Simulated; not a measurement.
Trial inputs on SrAl2H2

All trials start from this input:

```yaml
crystal:
  lattice:
    - [4.525297939, 0.0, 0.0]
    - [-2.2626489695, 3.9190229748, 0.0]
    - [0.0, 0.0, 4.7214]
  atoms:
    - { symbol: Sr, position: [0.0, 0.0, 0.0] }
    - { symbol: Al, position: [0.3333333333, 0.6666666667, 0.4589] }
    - { symbol: Al, position: [0.6666666667, 0.3333333333, 0.5411] }
    - { symbol: H, position: [0.3333333333, 0.6666666667, 0.0976] }
    - { symbol: H, position: [0.6666666667, 0.3333333333, 0.9024] }
basis:
  ecutwfc: 420
kpoints:
  mp_grid: { grid: [6, 6, 4] }
hamiltonian:
  xc: pbe
scf:
  occupations: { method: gaussian, width: 0.1 }
output:
  forces: true
  stress: true
  eigenvalues: true
```

Command:

```bash
dft run input.yaml --threads 1 --pin off --max-ram 1331MiB --backend cpu --events-out ev --progress --plain --runs-dir out
```

The run converges in 6 SCF iterations on 24 irreducible k-points: pressure 0.27 GPa, largest force 0.124 eV/Å, no gap.

The inputs are trials, many of them unsound on purpose. Their numbers show the effect of the settings and aren't properties of the material. Each trial's input is given as a difference from the reference's; energies are extrapolated to zero smearing where there is one, and pressure is positive in compression. Charged cells sit in a uniform background, and their pressures hang on that convention.

Trial 1:

```diff
 kpoints:
-  mp_grid: { grid: [6, 6, 4] }
+  mp_grid: { kspacing: 1.0 }
 scf:
+  n_extra_bands: 1
 output:
-  eigenvalues: true
+  eigenvalues: false
```

How does this run end?

The run converges in 6 SCF iterations on 4 irreducible k-points: energy 194 meV per atom above the reference, pressure -0.06 GPa, largest force 0.084 eV/Å.

Trial 2:

```diff
 basis:
-  ecutwfc: 420
+  ecutwfc: 60
+  xc_grid: 1
 scf:
+  max_iter: 57
```

What happens?

The run converges in 7 SCF iterations on 24 irreducible k-points: energy 11.33 eV per atom above the reference, pressure 13.06 GPa (unreliable at so low a cutoff), largest force 1.341 eV/Å (unreliable too), no gap. It warns that the cutoff lies under the recommended one, 420 eV for these potentials; that the model core charge isn't resolved on the dense grid.

Trial 3:

```diff
 kpoints:
-  mp_grid: { grid: [6, 6, 4] }
+  mp_grid: { grid: [3, 3, 1] }
```

How does this run end?

The run converges in 6 SCF iterations on 3 irreducible k-points: energy 386 meV per atom above the reference, pressure 2.87 GPa, largest force 0.930 eV/Å, gap on the sampled k-points 0.69 eV (the reference is a metal, so it comes from the sampling or the changed settings).

Trial 4:

```diff
-basis:
-  ecutwfc: 420
+basis: {}
 hamiltonian:
+  pseudopotentials: { kind: nc }
```

What does the program give?

The run converges in 6 SCF iterations on 24 irreducible k-points: at 980 eV, the cutoff that these potentials take when none is typed, pressure 0.21 GPa, largest force 0.119 eV/Å, no gap.

Trial 5:

```diff
 hamiltonian:
-  xc: pbe
+  xc: blyp
 scf:
+  max_iter: 30
+  convergence: { dr2_threshold: "1e-5 eV" }
```

What happens?

The run converges in 6 SCF iterations on 24 irreducible k-points: pressure 2.08 GPa, largest force 0.094 eV/Å, no gap. It warns that the SCF threshold is loose for the forces; that the SCF threshold is loose for the stress. Forces of BLYP on these PAW sets can be off by 10 %.

Trial 6 (one atom moved):

```diff
 crystal:
   atoms:
-    - { symbol: Al, position: [0.6666666667, 0.3333333333, 0.5411] }
+    - { symbol: Al, position: [0.6921832305, 0.3843664611, 0.5411] }
 basis:
-  ecutwfc: 420
+  ecutwfc: "22 Ry"
 hamiltonian:
-  xc: pbe
+  xc: blyp
 scf:
-  occupations: { method: gaussian, width: 0.1 }
+  occupations: { method: tetrahedron }
+  max_iter: 40
```

How does this run end?

The run converges in 7 SCF iterations on 47 irreducible k-points: pressure 2.74 GPa, largest force 1.302 eV/Å, no gap. It warns that the printed bands weren't solved further after the SCF; that the cutoff lies under the recommended one, 420 eV for these potentials; that forces and stress under tetrahedra may miss the energy's slope.

Trial 7:

```diff
+total_charge: -40
 hamiltonian:
-  xc: pbe
+  xc: PBE96
 scf:
+  max_iter: 57
+accuracy: low
```

What happens?

The program refuses the input:

```text
Error: YAML parse error: error: line 18 column 7: hamiltonian.xc: unknown variant `PBE96`, expected one of `lda`, `lda-pw`, `pw92`, `pbe`, `pbesol`, `rpbe`, `revpbe`, `blyp`, `pbe0`, `revpbe0`, `b3lyp`, `b3lyp5`, `hse06`, `wpbeh`, `hiss`, `lc_wpbe`, `cam_b3lyp`, `hf`, `r2scan` …
```

Next try, with these keys changed back:

```diff
 hamiltonian:
-  xc: PBE96
+  xc: pbe
```

The run converges in 11 SCF iterations on 24 irreducible k-points: pressure 49.57 GPa (with the neutralising background of the charged cell), largest force 1.116 eV/Å, no gap.

Trial 8:

```diff
 scf:
-  occupations: { method: gaussian, width: 0.1 }
+  occupations: { method: fixed, width: 0.1 }
+  max_iter: 81
```

What happens?

The run converges in 6 SCF iterations on 24 irreducible k-points: energy 3.33 meV per atom above the reference, pressure 0.38 GPa, largest force 0.117 eV/Å, no gap. It warns that bands overlap at the filling; that the bands looked metallic on the way; that the smearing width isn't read.

Wall time of the runs with 5 atoms in the input, where recorded: PBE single point (7 runs), 1.4 to 14 s each; BLYP single point (2 runs), 4.9 to 6.8 s each. They ran on one thread (processor not recorded). Each time covers all that its run computed. The program was a development build.
